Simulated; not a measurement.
# Br (I4/mmm): notebook, part 2 of 2

The steps go on from the part before.

**10. Single point, RPBE+D3(BJ), spin-orbit coupling, no magnetisation, 30.74 Å³/atom (volume scaled by 1.06)**

Contents of input.yaml:

```yaml
crystal:
  lattice:
    - [-1.451410395, 1.451410395, 3.6476825829]
    - [1.451410395, -1.451410395, 3.6476825829]
    - [1.451410395, 1.451410395, -3.6476825829]
  atoms:
    - { symbol: Br, position: [0.0, 0.0, 0.0] }
hamiltonian:
  xc: rpbe
  pseudopotentials: { kind: nc_fr, accuracy: standard }
  dispersion: d3bj
magnetization:
  noncollinear: true
  spin_orbit: true
kpoints:
  mp_grid: { grid: [13, 13, 13] }
scf:
  occupations: { method: fermi_dirac, width: 0.15 }
output:
  forces: true
  stress: true
  eigenvalues: true
  write_density: true
  write_potential: true
  elf: true
  volumetric_format: npy
```

The run is started by

```sh
dft run input.yaml --threads 1 --pin off --max-ram 2560MiB --backend cpu --events-out ev --progress --plain --runs-dir out
```

Run time: 36 s. Hardware: 1 thread of Arm Neoverse V1, shared host; peak memory 0.48 GiB.

The run converged. Its results:

```
Free energy            : -429.1149 eV
Pressure               : -4.6 GPa
Band gap on the k mesh : none (metal or under the smearing width)
```

Caveat: the potentials were made for another functional, which shifts forces and pressure; pairwise dispersion overbinds metals, which lowers pressure and volume.

**11. Equation of state, RPBE+D3(BJ), spin-orbit coupling, no magnetisation**

Potentials or basis: PseudoDojo standard.

This step only gathers the single runs of the series.

Results:

```
Equilibrium volume                        : 26.37 Å³/atom (rough: see the caveat)
Bulk modulus at fixed shape and positions : 46 GPa (rough)
```

Energy against volume, from the lowest point:
```tsv
volume (Å³/atom)	energy (meV/atom)
27.257	0.00
27.837	6.41
28.417	15.36
28.997	26.52
29.577	39.59
30.157	54.32
30.737	70.45
```

Caveat: the potentials were made for another functional, which shifts forces and pressure; the minimum lies near or beyond the end of the volumes run; the cell was scaled at fixed shape and fractional positions, which overstates the stiffness of a crystal with free parameters, most of all of layers and chains.

**12. Density of states, r2SCANh (volume scaled by 1.25)**

Contents of input.yaml:

```yaml
crystal:
  lattice: { a: 3.06681991, b: 3.06681991, c: 7.70752753, alpha: 90.0, beta: 90.0, gamma: 90.0 }
  space_group: 139
  reduce_to_primitive: true
  atoms:
    - { symbol: Br, wyckoff: "2a", position: [0.0, 0.0, 0.0] }
hamiltonian:
  xc: r2scanh
  pseudopotentials: { kind: nc, accuracy: standard }
kpoints:
  mp_grid: { grid: [6, 6, 6] }
scf:
  occupations: { method: gaussian, width: 0.02 }
  n_extra_bands: 6
output:
  forces: true
  stress: true
  eigenvalues: true
  dos: { projected: false, de: 0.05 }
```

Potentials or basis: PseudoDojo standard (PBE files).

The run is started by

```sh
dft run input.yaml --threads 1 --pin off --max-ram 2560MiB --backend cpu --events-out ev --progress --plain --runs-dir out
```

The program printed:

```text
Warning: hamiltonian.xc reads the kinetic-energy density τ on the library's norm-conserving files, and those of Br were made for PBE. This build holds files of Br that were made for r²SCAN, which a deck under this functional can read where it names no table (hamiltonian.pseudopotentials.accuracy or source), types no xc_functional and has no exact exchange, max_exx_coeff or level of output.embedding that keeps them out. To compare such runs, type hamiltonian.pseudopotentials: {kind: paw, frozen_core: stored} on both or, where PAW refuses one, {kind: nc, accuracy: standard}
Warning: output.stress: scf.convergence.dr2_threshold = 1e-7 eV (the SCF's general default) is looser than the 1e-10 eV advised for a printed stress (1e-10 eV for each atom of the cell: 1). What an SCF threshold leaves in a stress goes as its square root, and in the free energy as the threshold itself, and one threshold admits the most on a small cell: of the crystals measured, under no hybrid functional and no lock of the moments, on runs that ended without the residual-converged pass, on stresses that held no estimate of that error, the worst erred by over 100 MPa in a component at 1e-7 eV an atom and by under 5 at 1e-10. Set scf.convergence.dr2_threshold to 1e-10 eV or tighter. The threshold is an SCF's pass mark: one that does not reach it within its budget of iterations ends unconverged, or closes short of it on a stop that the run arms, and scf.convergence.dr2_threshold's page says what that costs each kind of run
Warning: output.stress: scf.exx.energy_threshold = 1e-6 eV is looser than the 1e-8 eV advised for a stress under a hybrid functional (1e-8 eV for each atom of the cell: 1). Every SCF of the exchange loop can meet its threshold on dr2 while the loop round them stops early: no threshold on dr2 bounds what that leaves in the stress. Set scf.exx.energy_threshold to 1e-8 eV or tighter. The threshold is the loop's pass mark: a loop that does not reach it within its budget of cycles ends unconverged, and scf.exx.energy_threshold's page has the law
Warning: RAYON_NUM_THREADS=1 ignored (pool sized by the plan → 1); use --threads N
crystal.space_group: 139 is read as I4/mmm: the typed cell holds Br2 (Br 2a). Least distances (Å): Br–Br 3.067
basis.xc_grid is left out, and the run stands at 1: where the atoms sit on the exchange–correlation grid moves this run's forces and stress (under r²SCAN at 1, as the crystal was shifted, a force on NaH moved by 0.081 eV/Å, on ZnSe by 0.102, on norm-conserving files as published; of 27 crystals, shifted otherwise, by up to 0.046 (NaH; ZnSe 0.0145), where the energy of a lone atom slopes, as it is shifted, by 0.026 eV/Å on copper and 0.020 on germanium; and, in hamiltonian.pseudopotentials.kind's § Limitations, one on graphite of pbe/paw/standard by 0.151; under r²SCAN on norm-conserving files as published a component swung by 0.28 GPa on MgO, 0.18 on Ge and 0.10 on GaAs as each was shifted at 1). This run stays on that grid. basis.xc_grid: 2, where the run accepts it, lowered the forces' change on most cells tried, for more time and memory, not always far enough; where no level is taken it brought the stress's change under relax.cell.stress_tol's default on all cells read, all on norm-conserving files; on a few hard cases (free open-shell atoms, one H₃ cell, a chain of He and H, DyN) it stopped an SCF with a non-convergence error, so try one single point at level 2 first. A deck that types basis.xc_grid: 1 says that this grid is meant, and does not get this notice. See basis.xc_grid, § Limitations, in the input reference
basis.fft_grid_basis auto: the FFT boxes are laid along the combinations [[1, 0, 1], [0, 1, 1], [0, 0, 1]] of the cell's own vectors, 3.067, 3.067 and 4.422 Å long. The dense box has 27×27×40 points. Along the cell's own vectors, as sized, it would have 40×40×40, 2.19 times as many. Of the 16 symmetry operations that the crystal satisfies within crystal.symmetry.tolerance (time reversal apart; of a slab, those that keep its plane) the dense box along the cell's own vectors carries 16, and the one as laid loses 12 of those. basis.fft_grid_basis: typed keeps the cell's own vectors: state it where this run's energies or levels are differenced outside the engine with another run's, or held beside a run that keeps those vectors.
scf.n_extra_bands = 6 over 4 filled bands (N_el = 7.0): the run solves 10 bands
Engine: dft, aarch64-unknown-linux-gnu
Pseudopotentials: kind: nc
Pseudopotential: Br, nc, valence charge 7, recommended cutoff 625.861884 eV (normal), Br.nc.paw (PseudoDojo's, or run here from an input of PseudoDojo's; its table is named by hamiltonian.pseudopotentials.accuracy)
Functional definition: r2SCANh
  parameter a = 0.1
  parameter k0 = 0.174
  parameter k1 = 0.065
  parameter a1 = 4.9479
  exchange = (1 - a)*r2scan_x(k0 = k0, k1 = k1, a1 = a1) + a*exact_x
  correlation = r2scan_c
Crystal: 1 atoms, lattice volume = 36.246 Å³
[... 53 lines left out ...]
Fermi energy:    0.274942 eV
--- Per-component energies (eV) ---
  E_band       = -37.570209
  E_kinetic    = 116.285372
  E_local      = -224.790424  (includes V_loc(G=0)·N_el)
  E_nonlocal   = 59.257451
  E_hartree    = 58.274701
  E_xc         = -133.410639
  E_vxc        = -97.120845  (∫ρ·V_xc dr)
  E_exx        = -6.137421  (= α·E_x^exact, valence–valence)
  E_vtau       = 4.523519  (kinetic-family band-sum trace: ∫τ·v_τ [+ j·A + Jᵃ·Aᵃ] dr)
  E_ewald      = -297.624630
  E_smearing   = -0.000666  (= −TS)
  E_closure    = 0.000000  (closes the sum)
  Σ components = -428.146255   (vs F -428.146255, Δ=-5.68e-14)
--- Forces (eV/Å), atoms counted from 1 ---
  atom   1  Br     0.00000000     0.00000000     0.00000000
  max |Σ_I F_I| component: 1.97e-30 eV/Å
--- Stress (GPa, compression-positive) ---
       -6.723696       0.000000       0.000000
        0.000000      -6.723696      -0.000000
        0.000000      -0.000000      -0.504709
  P = ⅓ Tr σ = -4.6507 GPa (-46.507 kbar)
--- Band table (eV; the first three rows and the last of 30) ---
  k-point 0: bands = ["-15.5835", "-1.4361", "1.4274", "1.4274", "7.2054", "11.7214", "11.9045", "17.2062", "17.2062", "17.5454"]
  k-point 1: bands = ["-15.1185", "-1.1060", "-0.4022", "-0.2079", "8.4035", "13.6735", "14.0012", "14.0202", "14.7102", "17.7718"]
  k-point 2: bands = ["-14.0716", "-2.4046", "-2.1677", "-0.4732", "9.7152", "11.4048", "12.3060", "12.6635", "19.4516", "19.6247"]
  k-point 29: bands = ["-15.4488", "-2.9305", "1.3196", "1.3196", "10.5634", "11.4316", "12.2888", "17.7869", "19.9162", "19.9162"]
```

dos.tsv:

```text
# E-E_F[eV]	g_bin_mean(E)[states/eV]	N(E)
# format = dft-dos/2
# fermi_ev = 0.274946
# fermi_mp_grid = 6 6 6
# fermi_mp_shift = 0 0 0
# tetrahedron_fermi_ev = 0.419594
# g_bin_mean(E): the states in a bin one row spacing wide, centred on E, divided by that spacing. States that the method places at a single energy (under output.dos.method: tetrahedron, those of a tetrahedron whose four corners have one energy) are counted whole in the row whose bin holds that energy (on the edge of two bins, in the lower row). The sum of g_bin_mean over a run of rows, times the row spacing, is the number of states from half a spacing under the first of them to half a spacing over the last (a plain sum, not the trapezoid rule).
-16.358478	0.000000e0	0.000000e0
-16.308478	0.000000e0	0.000000e0
-16.258478	0.000000e0	0.000000e0
-16.208478	0.000000e0	0.000000e0
-16.158478	0.000000e0	0.000000e0
-16.108478	0.000000e0	0.000000e0
[... 730 lines left out ...]
20.441522	0.000000e0	2.000000e1
20.491522	0.000000e0	2.000000e1
```

It took 40 s on 1 thread of Arm Neoverse V1, shared host; peak memory 0.76 GiB.

What came out:

| Property | Result |
| --- | --- |
| Free energy | -428.1463 eV |
| Pressure | -4.7 GPa |
| Band gap on the k mesh | none (metal or under the smearing width) |
| Density of states at the Fermi level | 0.86 states/eV per cell |

States per cell in windows of 1 eV (zero at the Fermi level; states under -8 eV left out):
| from (eV) | total |
| --- | --- |
| -8.0 | 0.00 |
| -7.0 | 0.00 |
| -6.0 | 0.00 |
| -5.0 | 0.12 |
| -4.0 | 1.05 |
| -3.0 | 1.12 |
| -2.0 | 1.30 |
| -1.0 | 1.26 |
| 0.0 | 0.71 |
| 1.0 | 0.43 |
| 2.0 | 0.00 |
| 3.0 | 0.00 |
| 4.0 | 0.00 |
| 5.0 | 0.00 |
| 6.0 | 0.00 |
| 7.0 | 0.05 |

Caveat: the k mesh is coarse (spacing up to 0.48 Å⁻¹), so the values aren't converged, least of all with exact exchange; the meta-GGA runs on potentials made for a GGA; the potentials were made for another functional, which shifts forces and pressure; an odd number of electrons without spin polarisation forces a metal; a magnetic or distorted state may lie lower; the thresholds are loose for stress.

**13. The runs side by side**

| task | level | potentials or basis | spin | cell | k mesh | smearing | points for each segment of the path | other keys | mesh quality | gap on the mesh (eV) | pressure (GPa) |
| --- | --- | --- | --- | --- | --- | --- | --- | --- | --- | --- | --- |
| band structure | r2SCAN+D4 | PseudoDojo standard (PBEsol files) | collinear, random start | as given | 13 × 13 × 13 | fermi-dirac 0.05 eV | 14 | - | not flagged | none | -0.6 |
| density of states | PBEsol+D3(BJ) | PseudoDojo standard (PBEsol files) | SOC, no magnetisation | cell strained at random at fixed volume | 7 × 7 × 9 | fermi-dirac 0.05 eV | - | hamiltonian.xc = pbesol | not flagged | none | -1.3 |
| equation of state | RPBE+D3(BJ) | PseudoDojo standard | SOC, no magnetisation | as given | 13 × 13 × 13 | fermi-dirac 0.15 eV | - | - | not flagged | - | - |
| density of states | r2SCANh | PseudoDojo standard (PBE files) | off | volume scaled by 1.25 | 6 × 6 × 6 | gaussian 0.02 eV | - | - | coarse | none | -4.7 |

Alike in all rows: cutoff (eV) 626.

Caveats: some runs use coarse meshes; the potentials were made for another functional, which shifts forces and pressure (some runs); the meta-GGA runs on potentials made for a GGA (some runs); pairwise dispersion overbinds metals, which lowers pressure and volume (some runs); the starting moments weren't kept (some runs); the minimum lies near or beyond the end of the volumes run (some runs); the cell was scaled at fixed shape and fractional positions, which overstates the stiffness of a crystal with free parameters, most of all of layers and chains (some runs); an odd number of electrons without spin polarisation forces a metal (some runs).

Total energies depend on the potentials used, so only differences within one code and one set of settings carry meaning.
